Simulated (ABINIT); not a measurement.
The system is MnAu.

```xyz
2
Lattice="3.2078 0.0000 0.0000 0.0000 3.2078 0.0000 0.0000 0.0000 3.2078" Properties=species:S:1:pos:R:3 pbc="T T T"
Au    0.0000    0.0000    0.0000
Mn    1.6039    1.6039    1.6039
```

The cell comes from a database or a generator and needn't be the stable form of this composition.

```yaml
Program: ABINIT 10.8.3 (patched build)
Task: relaxation of cell and atoms
Functional: PBEsol
Potentials_or_basis: PseudoDojo NC SR PBEsol v0.4.1 standard
Cutoff: 1306 eV
k_mesh: 6 × 6 × 6
Occupations: fermi-dirac, width 0.05 eV
Spin: collinear spin, ferromagnetic start
Starting_moments: "[0.0, 4.0] μB"
```

At the start: pressure -5.3 GPa; volume 16.50 Å³/atom.

**Question.** How do energy, volume and symmetry change on relaxing?

**Answer.** Over 5 steps the energy falls by 14.9 meV/atom and the volume is 15.63 Å³/atom (-5.3 %); space group Pm-3m (No. 221, to 0.05 Å); moment 3.91 μB per cell.

Step by step:
```tsv
step	energy change (eV)	largest force (eV/Å)	pressure (GPa)	volume (Å³)
1	0.0000	0.0000	-5.32	33.01
2	-0.0150	0.0000	-3.70	32.47
3	-0.0296	0.0000	-0.28	31.33
4	-0.0297	0.0000	0.06	31.24
5	-0.0297	0.0000	0.00	31.26
```

Final structure:
```yaml
crystal:
  lattice:
    - [3.15012, 0.00000, 0.00000]
    - [0.00000, 3.15012, 0.00000]
    - [0.00000, 0.00000, 3.15012]
  atoms:
    - { symbol: Au, position: [0.00000, 0.00000, 0.00000] }
    - { symbol: Mn, position: [0.50000, 0.50000, 0.50000] }
```

Cost: the PBEsol cell relaxation behind this (2 atoms in its input) took 4 min on 4 MPI ranks of Arm Neoverse V1. The command was `mpirun --bind-to none -np 4 abinit run.abi > log 2>&1`. The host was shared with other jobs, which can slow a run.
